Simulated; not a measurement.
## BeBr2: from a migration barrier to a jump rate

Method: DFT PBE+D3(BJ), scalar-relativistic, plane waves, PAW. Settings: plane waves to 420 eV, k-mesh 4×4×2 (Γ-centred), Gaussian smearing 0.05 eV. No spin polarisation.

In a supercell of 24 sites an atom of Be jumps into a neighbouring Be vacancy, a = 2.75 Å from site to site in the perfect crystal, with a cell charge of -2 (uniform background, no finite-size correction). A nudged elastic band with 3 inner images puts the highest image 0.690 eV above the start and 0.690 eV above the end. No image climbed, so the top of the path can lie higher. Take it as the barrier; the order of the saddle wasn't checked, and the cell is small.

Problem. With an assumed attempt frequency of 10¹³ s⁻¹, how often does the jump happen, and how fast does the vacancy diffuse?

Solution. Transition-state theory gives Γ = ν exp(−E/k_BT), and one such jump direction contributes Γa²/6 to the vacancy's diffusion coefficient averaged over directions:

| T (K) | E/k_BT | Γ (1/s) | Γa²/6 (cm²/s) |
| --- | --- | --- | --- |
| 300 | 26.7 | 2.5 × 10^1 | 3.2 × 10^-15 |
| 600 | 13.4 | 1.6 × 10^7 | 2.0 × 10^-9 |
| 1000 | 8.0 | 3.3 × 10^9 | 4.2 × 10^-7 |
| 1500 | 5.3 | 4.8 × 10^10 | 6.0 × 10^-6 |

The rate reaches one jump a second at T = E/(k_B ln 10¹³) = 268 K. The number of equivalent jumps multiplies D if they link up through the crystal; a hop between two sites alone gives no long-range diffusion, which then waits on a higher barrier. In either case the atoms' own diffusion carries the vacancy concentration and a correlation factor besides. Rows above the melting point are formal, and so are rows where E/k_BT falls under about 3, since the theory needs rare jumps.

Problem. How much does an error of 0.1 eV in the barrier matter?

Solution. It multiplies the rate by exp(0.1 eV/k_BT): 48 at 300 K and 3.2 at 1000 K, more than the usual doubt about ν at low temperature.

Cost: 1 run of about 31 core-minutes, on Arm Neoverse V1 (shared hosts).